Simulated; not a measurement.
# HgSe (Fm-3m) in the unnamed code: convergence with scf exx energy threshold

Aim: find how far scf exx energy threshold must go before the results for HgSe settle, at HSE06. This setting moves, with any that are tied to it; all else stays.

All numbers are computed with the unnamed code; they aren't measurements. Logs are shortened: lines on timing, memory, paths and dates and some standing lists are left out, and cuts for length are marked.

### Step 1. The structure

Symmetry: Fm-3m, No. 225, cubic system. Conventional cell: a = 5.809 Å, b = 5.809 Å, c = 5.809 Å, α = 90.00°, β = 90.00°, γ = 90.00°. Hg (site symmetry m-3m) is surrounded by 6 Se at 2.90 Å. Se (site symmetry m-3m) is surrounded by 6 Hg at 2.90 Å.

Measurements of this composition are mostly on another form, of space group No. 216.

### Step 2. With scf exx energy threshold 0.01

Contents of input.yaml:

```yaml
crystal:
  lattice:
    - [0.0, 2.904612, 2.904612]
    - [2.904612, 0.0, 2.904612]
    - [2.904612, 2.904612, 0.0]
  atoms:
    - { symbol: Hg, position: [0.0, 0.0, 0.0] }
    - { symbol: Se, position: [0.5, 0.5, 0.5] }
hamiltonian:
  xc: hse06
  pseudopotentials: { kind: nc, accuracy: standard }
kpoints:
  mp_grid: { grid: [4, 4, 4] }
scf:
  occupations: { method: cold, width: 0.1 }
  exx: { energy_threshold: 0.01 }
output:
  forces: true
  stress: true
  eigenvalues: true
```

Potentials or basis: PseudoDojo standard (PBE files).

Command:

```console
> dft run input.yaml --threads 2 --pin off --max-ram 5632MiB --backend cpu --events-out ev --progress --plain --runs-dir out
```

Standard output:

```text
Warning: output.stress: scf.convergence.dr2_threshold = 1e-7 eV (the SCF's general default) is looser than the 2e-10 eV advised for a printed stress (1e-10 eV for each atom of the cell: 2). What an SCF threshold leaves in a stress goes as its square root, and in the free energy as the threshold itself, and one threshold admits the most on a small cell: of the crystals measured, under no hybrid functional and no lock of the moments, on runs that ended without the residual-converged pass, on stresses that held no estimate of that error, the worst erred by over 100 MPa in a component at 1e-7 eV an atom and by under 5 at 1e-10. Set scf.convergence.dr2_threshold to 2e-10 eV or tighter. The threshold is an SCF's pass mark: one that does not reach it within its budget of iterations ends unconverged, or closes short of it on a stop that the run arms, and scf.convergence.dr2_threshold's page says what that costs each kind of run
Warning: output.stress: scf.exx.energy_threshold = 1e-2 eV is looser than the 2e-8 eV advised for a stress under a hybrid functional (1e-8 eV for each atom of the cell: 2). Every SCF of the exchange loop can meet its threshold on dr2 while the loop round them stops early: no threshold on dr2 bounds what that leaves in the stress. Set scf.exx.energy_threshold to 2e-8 eV or tighter. The threshold is the loop's pass mark: a loop that does not reach it within its budget of cycles ends unconverged, and scf.exx.energy_threshold's page has the law
Warning: RAYON_NUM_THREADS=2 ignored (pool sized by the plan → 2); use --threads N
Engine: dft, aarch64-unknown-linux-gnu
Pseudopotentials: kind: nc
Pseudopotential: Hg, nc, valence charge 20, recommended cutoff 897.975746 eV (normal), Hg.nc.paw (PseudoDojo's, or run here from an input of PseudoDojo's; its table is named by hamiltonian.pseudopotentials.accuracy)
Pseudopotential: Se, nc, valence charge 16, recommended cutoff 1170.089609 eV (normal), Se.nc.paw (PseudoDojo's, or run here from an input of PseudoDojo's; its table is named by hamiltonian.pseudopotentials.accuracy)
Functional definition: HSE06
  parameter a = 0.25
  parameter omega = 0.11/bohr
  exchange = pbe_x - a*pbe_x_sr(omega) + a*exact_x_sr(omega)
  correlation = pbe_c
Crystal: 2 atoms, lattice volume = 49.011 Å³
Basis set: ecut = 1170.089609 eV, 4477 PW (Γ), exchange–correlation on 96×96×96 points (8 copies of the dense FFT grid, shifted against one another)
Bands: 22, of which v1, the nominal top of the filled ones, is band 18 counted from 1 (17 counted from 0)
Symmetry: 48 space group operations
Space group: Fm-3m (ITA 225), of the structure as read, at distance tolerance 3.7e-5 Å
k-points: 8 of 64
Non-local potential: Hg, projectors of the file, l = 0: 2, l = 1: 2, l = 2: 2, l = 3: 1
Non-local potential: Se, projectors of the file, l = 0: 2, l = 1: 2, l = 2: 2
Initial density: superposition of atomic densities (chi_scale 0.1, normalization cell, long waves kept (reshape's long-wave potential 0.00 eV rms))
Initial wavefunctions: pseudopotential atomic-orbital guess
Functional: x = pbe(κ = 0.804, μ = 0.2195149727645171), c = pbe(β = 0.06672455060314922), warm-up for x = pbe(κ = 0.804, μ = 0.2195149727645171) + 0.25 (exact − pbe) at short range (hse, ω = 0.20786987370883472 Å⁻¹), c = pbe(β = 0.06672455060314922); HSE06 as pw.x's `hse` composes it (authors' and Libxc's form: `xc: wpbeh`)
SCF iter   1: F=—  HF=-7833.209831 eV  |F-HF|=—  |Δ(HF+E_count)|=         —  Δρ=3.78e-2  dr2=5.63e-1  ethr=1.00e-1  ⟨swp⟩=6.4  Hψ=529  notcnv=0
preconditioner: auto → Kerker (q_TF=auto, 2.592 Å⁻¹)  [metal: Δε(μ)=0.552 eV  Ē_g=11.360 eV  σ=0.100 eV  W_gap=0.40  n_scr=14 (ndim 8)  ℏωp=22.5 eV  f_vac=0.032  D(μ)=1.38/eV (n_scr^D=14)]
SCF iter   2: F=—  HF=-7833.071098 eV  |F-HF|=—  |Δ(HF+E_count)|=   1.39e-1  S|Δr|=    0.00e0  Δρ=1.92e-2  dr2=1.38e-1  ethr=1.56e-3  ⟨swp⟩=4.2  Hψ=451  notcnv=0  defer=3
iter 3 solved again at ethr=1.15e-5 eV; its pass at ethr=3.84e-4 eV (dr2=4.15e-3 eV) is discarded
[... 24 lines left out ...]
Frozen-core exchange: scaled_semilocal
SCF iter   1: F=—  HF=-7656.803581 eV  |F-HF|=—  |Δ(HF+E_count)|=         —  Δρ=4.63e-4  dr2=2.37e-5  ethr=1.67e-6  ⟨swp⟩=4.4  Hψ=446  notcnv=0
preconditioner: auto → Kerker (q_TF=auto, 2.592 Å⁻¹)  [metal: Δε(μ)=1.485 eV  Ē_g=12.796 eV  σ=0.100 eV  W_gap=0.41  n_scr=14 (ndim 8)  ℏωp=22.5 eV  f_vac=0.043  D(μ)=1.38/eV (n_scr^D=14)]
SCF iter   2: F=—  HF=-7656.803573 eV  |F-HF|=—  |Δ(HF+E_count)|=   8.48e-6  S|Δr|=    0.00e0  Δρ=2.33e-4  dr2=6.46e-6  ethr=6.55e-8  ⟨swp⟩=2.4  Hψ=325  notcnv=0
SCF iter   3: F=—  HF=-7656.803570 eV  |F-HF|=—  |Δ(HF+E_count)|=   3.04e-6  S|Δr|=    0.00e0  Δρ=4.04e-5  dr2=2.10e-7  ethr=1.79e-8  ⟨swp⟩=3.1  Hψ=393  notcnv=0
SCF iter   4: F=-7656.803569 eV  HF=-7656.803569 eV  |F-HF|=1.70e-10  |Δ(HF+E_count)|=   9.14e-8  S|Δr|=    0.00e0  Δρ=8.69e-6  dr2=1.68e-8  ethr=5.74e-10  ⟨swp⟩=3.2  Hψ=426  notcnv=0  defer=3
SCF 3 converged in 4 iterations: F = -7656.803569 eV  dr2 = 1.68e-8
  Residual-converged pass: ⟨swp⟩=3.1  Hψ=413  notcnv=0  max |occ|·‖R‖ = 6.6e-6 eV (tolerance 6.7e-6 eV)  dr2=1.68e-8  max |Δocc| = 2.0e-12
hybrid outer 2: dexx = +3.245e-6 eV, tail = 8.04e-8 eV, Δε = 4.74e-3 eV (about 1.17e-4 eV left of the loop's levels)
hybrid SCF converged: 2 outer / 9 inner (+10 warm-up), last move |dexx| = 3.25e-6 eV, tail = 8.04e-8 eV
Stability not checked: this state was not tested for a lower state beside it, because the functional holds exact exchange (a hybrid, or Hartree-Fock), whose exchange loop this test does not read (fock_operator; see scf.lower_state_search)
Free energy (F): -7656.803571 eV
Frozen-core exchange: scaled_semilocal
Harris-Foulkes:  -7656.803571 eV  (|F-HF|=1.70e-10)
Internal energy: -7656.804066 eV  (E = F + TS)
E sigma→0 (E₀):  -7656.803736 eV
Entropy (-TS):   0.000495 eV (0.247 meV/atom)
Fermi energy:    10.630987 eV
Step filling:    the computed levels leave a gap of 0.0000 eV = 0.0 smearing widths at the electron count; against every level under it full and every level over it empty, smearing changes F+E_penalty+E_count by -3.374 meV and its σ→0 estimate by -3.539 meV
--- Per-component energies (eV) ---
  E_band       = -842.455032
  E_kinetic    = 3399.768097
  E_local      = -6021.702240  (includes V_loc(G=0)·N_el)
  E_nonlocal   = -1261.698172
  E_hartree    = 2049.424684
  E_xc         = -1096.136067
  E_vxc        = -788.773171  (∫ρ·V_xc dr)
  E_exx        = -134.443790  (= α·E_x^exact, valence–valence)
  E_ewald      = -4592.016578
  E_smearing   = 0.000495  (= −TS)
  E_closure    = 0.000001  (closes the sum)
  Σ components = -7656.803571   (vs F -7656.803571, Δ=-9.09e-13)
--- Forces (eV/Å), atoms counted from 1 ---
  atom   1  Hg    -0.00000000     0.00000000    -0.00000000
  atom   2  Se     0.00000000    -0.00000000    -0.00000000
  max |Σ_I F_I| component: 1.00e-27 eV/Å
--- Stress (GPa, compression-positive) ---
       -2.438800      -0.000000       0.000000
       -0.000000      -2.438800       0.000000
        0.000000      -0.000000      -2.438800
  P = ⅓ Tr σ = -2.4388 GPa (-24.388 kbar)
--- Band table (eV; the first three rows and the last of 8) ---
  k-point 0: bands = ["-107.7851", "-55.3323", "-55.3323", "-55.3323", "-36.7071", "-36.7071", "-36.7025", "-36.7025", "-36.7025", "-3.9268", "3.0823", "3.0823", "3.1074", "3.1074", "3.1074", "9.4289", "9.4289", "9.4289", "9.6782", "20.8139", "20.8139", "20.8139"]
  k-point 1: bands = ["-107.7851", "-55.3324", "-55.3323", "-55.3323", "-36.7070", "-36.7070", "-36.7027", "-36.7027", "-36.7025", "-3.4654", "2.8451", "2.8451", "2.9802", "3.2213", "3.2213", "6.1353", "9.9927", "9.9927", "13.1018", "17.1065", "18.2775", "18.2775"]
  k-point 2: bands = ["-107.7851", "-55.3325", "-55.3323", "-55.3323", "-36.7069", "-36.7069", "-36.7029", "-36.7029", "-36.7025", "-2.8808", "2.5911", "2.6292", "2.6292", "3.3423", "3.3423", "4.8782", "10.6290", "10.6290", "14.1436", "15.8712", "16.6241", "16.6241"]
  k-point 7: bands = ["-107.7851", "-55.3323", "-55.3320", "-55.3320", "-36.7070", "-36.7065", "-36.7032", "-36.7027", "-36.7027", "-2.9147", "2.8119", "3.0931", "3.0931", "3.4288", "3.7834", "6.5992", "7.0779", "7.0779", "13.0871", "17.1750", "18.7976", "18.7976"]
```

It took 31 s on 2 threads of Arm Neoverse V1, shared host; peak memory 1.7 GiB.

What came out:

| Item | Value |
| --- | --- |
| Free energy | -7656.8036 eV |
| Pressure | -2.4 GPa |
| Band gap on the k mesh | none (metal or under the smearing width) |

### Step 3. With scf exx energy threshold 0.001

Changes to input.yaml since step 2:

```diff
@@ -15,3 +15,3 @@
   occupations: { method: cold, width: 0.1 }
-  exx: { energy_threshold: 0.01 }
+  exx: { energy_threshold: 0.001 }
 output:
```

Potentials or basis: PseudoDojo standard (PBE files).

Command:

```console
> dft run input.yaml --threads 2 --pin off --max-ram 5632MiB --backend cpu --events-out ev --progress --plain --runs-dir out
```

Wall time 31 s (2 threads of Arm Neoverse V1, shared host); peak memory 1.7 GiB.

What came out:

```
Free energy            : -7656.8036 eV
Pressure               : -2.4 GPa
Band gap on the k mesh : none (metal or under the smearing width)
```

### Step 4. With scf exx energy threshold 0.0001

Changes to input.yaml since step 3:

```diff
@@ -15,3 +15,3 @@
   occupations: { method: cold, width: 0.1 }
-  exx: { energy_threshold: 0.001 }
+  exx: { energy_threshold: 0.0001 }
 output:
```

Command:

```console
> dft run input.yaml --threads 2 --pin off --max-ram 5632MiB --backend cpu --events-out ev --progress --plain --runs-dir out
```

It took 31 s on 2 threads of Arm Neoverse V1, shared host; peak memory 1.7 GiB.

What came out:

| Quantity | Value |
| --- | --- |
| Free energy | -7656.8036 eV |
| Pressure | -2.4 GPa |
| Band gap on the k mesh | none (metal or under the smearing width) |

### Step 5. With scf exx energy threshold 1e-05

Changes to input.yaml since step 4:

```diff
@@ -15,3 +15,3 @@
   occupations: { method: cold, width: 0.1 }
-  exx: { energy_threshold: 0.0001 }
+  exx: { energy_threshold: 1.0e-05 }
 output:
```

Command:

```console
> dft run input.yaml --threads 2 --pin off --max-ram 5632MiB --backend cpu --events-out ev --progress --plain --runs-dir out
```

Run time: 30 s. Hardware: 2 threads of Arm Neoverse V1, shared host; peak memory 1.7 GiB.

Results (log left out):

```
Free energy            : -7656.8036 eV
Pressure               : -2.4 GPa
Band gap on the k mesh : none (metal or under the smearing width)
```

### Step 6. With scf exx energy threshold 1e-06

Changes to input.yaml since step 5:

```diff
@@ -15,3 +15,3 @@
   occupations: { method: cold, width: 0.1 }
-  exx: { energy_threshold: 1.0e-05 }
+  exx: { energy_threshold: 1.0e-06 }
 output:
```

Potentials or basis: PseudoDojo standard (PBE files).

Command:

```console
> dft run input.yaml --threads 2 --pin off --max-ram 5632MiB --backend cpu --events-out ev --progress --plain --runs-dir out
```

Run time: 31 s. Hardware: 2 threads of Arm Neoverse V1, shared host; peak memory 1.7 GiB.

It converged, with:

```yaml
Free_energy: -7656.8036 eV
Pressure: -2.5 GPa
Band_gap_on_the_k_mesh: none (metal or under the smearing width)
```

### Step 7. With scf exx energy threshold 1e-07

Changes to input.yaml since step 6:

```diff
@@ -15,3 +15,3 @@
   occupations: { method: cold, width: 0.1 }
-  exx: { energy_threshold: 1.0e-06 }
+  exx: { energy_threshold: 1.0e-07 }
 output:
```

Command:

```console
> dft run input.yaml --threads 2 --pin off --max-ram 5632MiB --backend cpu --events-out ev --progress --plain --runs-dir out
```

Run time: 37 s. Hardware: 2 threads of Arm Neoverse V1, shared host; peak memory 1.7 GiB.

The run converged. Its results:

| Item | Value |
| --- | --- |
| Free energy | -7656.8036 eV |
| Pressure | -2.5 GPa |
| Band gap on the k mesh | none (metal or under the smearing width) |

### Step 8. The series at a glance

| scf exx energy threshold | energy less the tightest run, at zero smearing (meV/atom) | SCF cycles | CPU time (s) | peak memory (GiB) |
| --- | --- | --- | --- | --- |
| 0.01 | 0.00 | 19 | 61 | 1.7 |
| 0.001 | 0.00 | 19 | 61 | 1.7 |
| 0.0001 | 0.00 | 19 | 60 | 1.7 |
| 1e-05 | 0.00 | 19 | 60 | 1.7 |
| 1e-06 | 0.00 | 20 | 61 | 1.7 |
| 1e-07 | 0.00 | 24 | 73 | 1.7 |

Against the tightest run, the energy stays within 1 meV/atom from 0.01 on. The tightest run that finished is the yardstick and may itself not be fully converged.

Caveats: all runs use coarse meshes; the potentials were made for another functional, which shifts forces and pressure; the thresholds are loose for stress.
